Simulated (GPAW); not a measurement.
# Cu (I4/mmm) in GPAW: notebook, part 2 of 2

GPAW 26.7.0. Earlier steps stand in the parts before.

## Step 5: Relaxation of cell and atoms, PBEsol+D3(BJ)+ATM

The input, run.py:

```python
from ase import Atoms
from ase.calculators.mixing import SumCalculator
from ase.filters import FrechetCellFilter
from ase.io import write
from ase.optimize import BFGS
from dftd3.ase import DFTD3
from gpaw import GPAW, PW, setup_paths

setup_paths.insert(0, '.')

atoms = Atoms(['Cu'],
              cell=[[-1.44279332, 1.44279332, 1.37608145],
                    [1.44279332, -1.44279332, 1.37608145],
                    [1.44279332, 1.44279332, -1.37608145]],
              scaled_positions=[[0.0, 0.0, 0.0]],
              pbc=True)

calc = GPAW(mode=PW(600),
            xc='PBEsol',
            kpts={'size': (13, 13, 13), 'gamma': True},
            occupations={'name': 'fermi-dirac', 'width': 0.05},
            nbands=14,
            convergence={'density': 1e-05, 'forces': 0.0001},
            maxiter=150,
            txt='gpaw.txt')
atoms.calc = SumCalculator([calc, DFTD3(damping='d3bj', params_tweaks=dict(method='pbesol', atm=True))])
opt = BFGS(FrechetCellFilter(atoms), trajectory='relax.traj', logfile='-')
done = opt.run(fmax=0.02, steps=60)
calc.write('gs.gpw')
write('result.traj', atoms)
print('Converged:', done)
print('Cell:', atoms.cell.cellpar().round(4))
print('Volume:', round(atoms.get_volume(), 4))
print(atoms.get_scaled_positions().round(5))
```

Potentials or basis: PAW data sets generated in the run's folder for this functional, pw.

Launch:

```sh
gpaw-setup -f PBEsol Cu
OMP_NUM_THREADS=1 python run.py
```

gpaw.txt:

```text
__  _  _
 | _ |_)|_||  |
 |__||  | ||/\| - 26.7.0

Input parameters:
  mode=PW(ecut=600.0),
  convergence={'density': 1e-05, 'forces': 0.0001},
  kpts=MonkhorstPack(size=(13, 13, 13), gamma=True),
  maxiter=150,
  nbands=14,
  occupations=Occupations(name='fermi-dirac', width=0.05),
  xc=XC(name='PBEsol')

Diagonalizing LCAO Hamiltonian
Converting LCAO to pw mode

       Cu

Atoms  # Å, Bohr magnetons
|   | symbol |        x |        y |        z |    initial magnetic moments |
|---|--------|----------|----------|----------|-----------------------------|
| 0 |     Cu | 0.000000 | 0.000000 | 0.000000 | ( 0.0000,  0.0000,  0.0000) |

Unit cell  # Å
| periodic |         x |         y |         z |  lengths |     angles |
[... 212 lines left out ...]
|      yes | -1.435641 |  1.435641 |  1.369244 | 2.448869 | 108.217793 |
|      yes |  1.435641 | -1.435641 |  1.369244 | 2.448869 | 108.217793 |
|      yes |  1.435641 |  1.435641 | -1.369244 | 2.448869 | 112.008256 |
[... 183 lines left out ...]
Stress tensor  # eV/Ang^3
|         x |         y |         z |
|-----------|-----------|-----------|
| -0.019742 | -0.000000 |  0.000000 |
| -0.000000 | -0.019742 | -0.000000 |
|  0.000000 | -0.000000 | -0.020504 |

Forces  # eV/Ang
|        x |        y |       z |
|----------|----------|---------|
| -0.00000 | -0.00000 | 0.00000 |  # Cu   0

Interpolating wave functions to new cell

       Cu

Atoms  # Å, Bohr magnetons
|   | symbol |        x |         y |         z |    initial magnetic moments |
|---|--------|----------|-----------|-----------|-----------------------------|
| 0 |     Cu | 0.000000 | -0.000000 | -0.000000 | ( 0.0000,  0.0000,  0.0000) |

Unit cell  # Å
| periodic |         x |         y |         z |  lengths |     angles |
|----------|-----------|-----------|-----------|----------|------------|
|      yes | -1.428486 |  1.428486 |  1.362754 | 2.436851 | 108.224156 |
|      yes |  1.428486 | -1.428486 |  1.362754 | 2.436851 | 108.224156 |
|      yes |  1.428486 |  1.428486 | -1.362754 | 2.436851 | 111.995217 |
[... 183 lines left out ...]
Stress tensor  # eV/Ang^3
|         x |         y |         z |
|-----------|-----------|-----------|
| -0.036396 |  0.000000 |  0.000000 |
|  0.000000 | -0.036396 | -0.000000 |
|  0.000000 | -0.000000 | -0.037925 |

Forces  # eV/Ang
|        x |       y |       z |
|----------|---------|---------|
| -0.00000 | 0.00000 | 0.00000 |  # Cu   0

# Writing to gs.gpw (mode='')
```

stdout:

```text
Step          Energy          fmax
BFGS:    0       -4.664059        0.348696
BFGS:    1       -4.667727        0.175864
BFGS:    2       -4.668738        0.019332
Converged: True
Cell: [  2.4369   2.4369   2.4369 108.2242 108.2242 111.9952]
Volume: 11.1232
[[0. 0. 0.]]
```

It took 82 s on 1 thread of Intel Xeon Platinum 8259CL at 2.50GHz (Skylake/Cascade Lake), shared host; peak memory 0.18 GiB.

What came out:

```yaml
Free_energy: -4.6700 eV
Relaxed_volume: 11.12 Å³/atom
Relaxed_cell: a = 2.437 Å, b = 2.437 Å, c = 2.437 Å, α = 108.22°, β = 108.22°, γ = 112.00°
Space_group_after_relaxing_to_0.05_Å: I4/mmm (No. 139)
Energy_gained_by_relaxing: 4.7 meV/atom
Ionic_steps: 3
Pressure_after_relaxing: 0.1 GPa
Band_gap_on_the_k_mesh: none (metal or under the smearing width)
Dispersion_energy_per_atom: -0.477 eV
```

The path:
```csv
step,energy change (eV),largest force (eV/Å),pressure (GPa),volume (Å³)
1,0.0000,0.0000,-4.87,11.46
2,-0.0037,0.0000,-2.46,11.29
3,-0.0047,0.0000,0.12,11.12
```

Final structure:
```
CELL_PARAMETERS angstrom
-1.42849 1.42849 1.36275
1.42849 -1.42849 1.36275
1.42849 1.42849 -1.36275
ATOMIC_POSITIONS crystal
Cu 0.00000 0.00000 0.00000
```

Caveat: with this Cu data set, volumes or pressures lay over 1.5 % or 2 GPa off other programs in two to four cells of ten; the real-space grid changes only in steps as the cell moves; pairwise dispersion overbinds metals, which lowers pressure and volume.

## Step 6: Relaxation of cell and atoms, PBEsol+D4

Edit run.py of step 5 so:

```diff
@@ -5,3 +5,3 @@
 from ase.optimize import BFGS
-from dftd3.ase import DFTD3
+from dftd4.ase import DFTD4
 from gpaw import GPAW, PW, setup_paths
@@ -25,3 +25,3 @@
             txt='gpaw.txt')
-atoms.calc = SumCalculator([calc, DFTD3(damping='d3bj', params_tweaks=dict(method='pbesol', atm=True))])
+atoms.calc = SumCalculator([calc, DFTD4(method='pbesol')])
 opt = BFGS(FrechetCellFilter(atoms), trajectory='relax.traj', logfile='-')
```

Potentials or basis: PAW data sets generated in the run's folder for this functional, pw.

Launch:

```sh
gpaw-setup -f PBEsol Cu
OMP_NUM_THREADS=1 python run.py
```

gpaw.txt:

```text
__  _  _
 | _ |_)|_||  |
 |__||  | ||/\| - 26.7.0

Input parameters:
  mode=PW(ecut=600.0),
  convergence={'density': 1e-05, 'forces': 0.0001},
  kpts=MonkhorstPack(size=(13, 13, 13), gamma=True),
  maxiter=150,
  nbands=14,
  occupations=Occupations(name='fermi-dirac', width=0.05),
  xc=XC(name='PBEsol')

Diagonalizing LCAO Hamiltonian
Converting LCAO to pw mode

       Cu

Atoms  # Å, Bohr magnetons
|   | symbol |        x |        y |        z |    initial magnetic moments |
|---|--------|----------|----------|----------|-----------------------------|
| 0 |     Cu | 0.000000 | 0.000000 | 0.000000 | ( 0.0000,  0.0000,  0.0000) |

Unit cell  # Å
| periodic |         x |         y |         z |  lengths |     angles |
|----------|-----------|-----------|-----------|----------|------------|
|      yes | -1.442793 |  1.442793 |  1.376081 | 2.461078 | 108.218096 |
|      yes |  1.442793 | -1.442793 |  1.376081 | 2.461078 | 108.218096 |
|      yes |  1.442793 |  1.442793 | -1.376081 | 2.461078 | 112.007635 |
[... 131 lines left out ...]
SCF iterations
|iter     | |      energy | eigst |  dens |force |
|---------|-|-------------|-------|-------|------|
|iter:   1| |   -5.233624 | -0.43 |       |      |
|iter:   2| |   -4.841388 | -3.05 | -0.88 |      |
|iter:   3| |   -4.216503 | -1.94 | -0.98 |      |
|iter:   4| |   -4.206166 | -3.94 | -1.82 |      |
|iter:   5| |   -4.198761 | -3.60 | -1.96 |      |
|iter:   6| |   -4.198777 | -6.41 | -3.51 |      |
|iter:   7| |   -4.198782c| -6.12 | -3.63 |      |
|iter:   8| |   -4.198782c| -7.59c| -4.64 |      |
|iter:   9| |   -4.198782c| -8.06c| -5.08c|      |
|iter:  10| |   -4.198782c| -9.13c| -6.00c|-24.03c|
[... 258 lines left out ...]
|        x |       y |       z |
|----------|---------|---------|
| -0.00000 | 0.00000 | 0.00000 |  # Cu   0

Interpolating wave functions to new cell

       Cu

Atoms  # Å, Bohr magnetons
|   | symbol |         x |         y |        z |    initial magnetic moments |
|---|--------|-----------|-----------|----------|-----------------------------|
| 0 |     Cu | -0.000000 | -0.000000 | 0.000000 | ( 0.0000,  0.0000,  0.0000) |

Unit cell  # Å
| periodic |         x |         y |         z |  lengths |     angles |
|----------|-----------|-----------|-----------|----------|------------|
|      yes | -1.432426 |  1.432426 |  1.366412 | 2.443516 | 108.222235 |
|      yes |  1.432426 | -1.432426 |  1.366412 | 2.443516 | 108.222235 |
|      yes |  1.432426 |  1.432426 | -1.366412 | 2.443516 | 111.999153 |
[... 131 lines left out ...]
SCF iterations
|iter     | |      energy | eigst |  dens |force |
|---------|-|-------------|-------|-------|------|
|iter:   1| |   -4.197202 | -3.25 |       |      |
|iter:   2| |   -4.196271 | -5.56 | -2.16 |      |
|iter:   3| |   -4.194697c| -4.60 | -2.25 |      |
|iter:   4| |   -4.194690c| -5.64 | -2.98 |      |
|iter:   5| |   -4.194702c| -5.10 | -3.14 |      |
|iter:   6| |   -4.194702c| -8.11c| -4.13 |      |
|iter:   7| |   -4.194702c| -7.88c| -4.22 |      |
|iter:   8| |   -4.194702c| -9.66c| -5.73c|      |
|iter:   9| |   -4.194702c|-10.05c| -6.12c|-25.17c|

Converged in 9 steps
Energy contributions relative to reference atoms: (reference = -44984.480490)

Energy contributions:
  Kinetic:         -12.449217
  Coulomb:          10.021662
  Zero:              0.060333
  External:          0.000000
  Xc:               -1.826241
  Entropy:          -0.002481
  Spinorbit:         0.000000
  ----------------------------
  Free energy:      -4.195943
  Extrapolated:     -4.194702
[... 25 lines left out ...]
Stress tensor  # eV/Ang^3
|         x |         y |         z |
|-----------|-----------|-----------|
| -0.026989 | -0.000000 |  0.000000 |
| -0.000000 | -0.026989 | -0.000000 |
|  0.000000 | -0.000000 | -0.028075 |

Forces  # eV/Ang
|        x |       y |       z |
|----------|---------|---------|
| -0.00000 | 0.00000 | 0.00000 |  # Cu   0

# Writing to gs.gpw (mode='')
```

stdout:

```text
Step          Energy          fmax
BFGS:    0       -4.531937        0.251584
BFGS:    1       -4.533797        0.127234
BFGS:    2       -4.534296        0.012335
Converged: True
Cell: [  2.4435   2.4435   2.4435 108.2222 108.2222 111.9992]
Volume: 11.2147
[[0. 0. 0.]]
```

Wall time 90 s (1 thread of Intel Xeon Platinum 8259CL at 2.50GHz (Skylake/Cascade Lake), shared host); peak memory 0.2 GiB.

What came out:

```
Free energy                            : -4.5355 eV
Relaxed volume                         : 11.21 Å³/atom
Relaxed cell                           : a = 2.444 Å, b = 2.444 Å, c = 2.444 Å, α = 108.22°, β = 108.22°, γ = 112.00°
Space group after relaxing (to 0.05 Å) : I4/mmm (No. 139)
Energy gained by relaxing              : 2.4 meV/atom
Ionic steps                            : 3
Pressure after relaxing                : 0.1 GPa
Band gap on the k mesh                 : none (metal or under the smearing width)
Dispersion energy per atom             : -0.340 eV
```

The path:
```
step  energy change (eV)  largest force (eV/Å)  pressure (GPa)  volume (Å³)
   1              0.0000                0.0000           -3.51        11.46
   2             -0.0019                0.0000           -1.77        11.34
   3             -0.0024                0.0000            0.06        11.21
```

Final structure:
```cif
data_structure
_symmetry_space_group_name_H-M 'P 1'
_symmetry_Int_Tables_number 1
_cell_length_a 2.4435
_cell_length_b 2.4435
_cell_length_c 2.4435
_cell_angle_alpha 108.222
_cell_angle_beta 108.222
_cell_angle_gamma 111.999
_cell_volume 11.21
loop_
_atom_site_label
_atom_site_type_symbol
_atom_site_fract_x
_atom_site_fract_y
_atom_site_fract_z
_atom_site_occupancy
Cu1 Cu 0.00000 0.00000 0.00000 1
```

Levels at points of the mesh, in eV from the Fermi level:
```csv
k point,band 3,band 4,band 5,band 6,band 7,band 8,band 9,band 10
"(0.00, 0.00, 0.00)",-3.12,-3.12,-2.22,-2.01,25.64,25.64,26.92,29.27
```

Caveat: with this Cu data set, volumes or pressures lay over 1.5 % or 2 GPa off other programs in two to four cells of ten; the real-space grid changes only in steps as the cell moves; pairwise dispersion overbinds metals, which lowers pressure and volume.

## Step 7: The runs side by side

```tsv
level	gap on the mesh (eV)	pressure (GPa)	relaxed volume (Å³/atom)
PBEsol	none	0.0	11.50
PBEsol+D3	none	0.0	10.98
PBEsol+D3(BJ)	none	0.0	10.99
PBEsol+D3(BJ)+ATM	none	0.1	11.12
PBEsol+D4	none	0.1	11.21
```

Alike in all rows: task relaxation of cell and atoms; potentials or basis PAW data sets generated in the run's folder for this functional, pw; no spin polarisation; cell relaxed; k mesh 13 × 13 × 13; cutoff (eV) 600; smearing fermi-dirac 0.05 eV.

Caveats: with this Cu data set, volumes or pressures lay over 1.5 % or 2 GPa off other programs in two to four cells of ten; the real-space grid changes only in steps as the cell moves; pairwise dispersion overbinds metals, which lowers pressure and volume (some runs).

Absolute energies hang on the potentials; compare differences alone.
